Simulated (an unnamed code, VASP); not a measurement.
# Two plane-wave programs on MoSe2

```
CELL_PARAMETERS angstrom
1.66007 0.95844 6.85979
-1.66007 0.95844 6.85979
0.00000 -1.91688 6.85979
ATOMIC_POSITIONS crystal
Mo 0.66676 0.66676 0.66676
Se 0.25306 0.25306 0.25306
Se 0.41384 0.41384 0.41384
```

Measurements of this composition are mostly on another form, of space group No. 194.

Alike in both runs: task band structure; functional PBE; k mesh 7 × 7 × 7; occupations fermi-dirac, width 0.05 eV; no spin polarisation.

|  | VASP | unnamed code |
| --- | --- | --- |
| version | VASP 6.6.1 | unnamed code |
| potentials or method | VASP PAW PBE potentials, release 64 (Mo_sv, Se) | unnamed-code PAW |
| plane-wave cutoff (eV) | 520 | 420 |
| valence electrons in the cell | 26 | 46 |

The unnamed code gave:

```
gap on the k mesh at the Fermi level (eV)       : 1.26
least direct gap on the mesh (eV)               : 1.77
gap along the band path (eV)                    : 1.13
pressure (GPa)                                  : 1.4
largest component of the traceless stress (GPa) : 0.98
rms of the force components (eV/Å)              : 0.099
```

Problem. Which values does VASP return?

Solution. gap on the k mesh at the Fermi level (eV): 1.26; least direct gap on the mesh (eV): 1.77; gap along the band path (eV): 1.12; pressure (GPa): 1.6; largest component of the traceless stress (GPa): 1.02; rms of the force components (eV/Å): 0.115.

Atom by atom the forces differ by 0.016 eV/Å (rms over components). With one functional, cell and mesh, what is left measures potentials, basis and numerics. The two sets of potentials don't hold the same shells in valence.

Caveats: the mesh misses the band edges, which the band path finds closer together (VASP); the k mesh misses the band edges, so the gap on the mesh is wider than the one along the path (unnamed code). As with any semilocal functional, this PBE gap is likely too small.

How long it took:

- unnamed code: 12 s of wall time on 2 threads of an Arm Neoverse V2, started by `dft run input.yaml --threads 2 --pin off --max-ram 5632MiB --backend cpu --events-out ev --progress --plain --runs-dir out`.

Each run was timed once on a shared host, so it is rough. A run may also have computed things that aren't shown. The unnamed code was a development build.
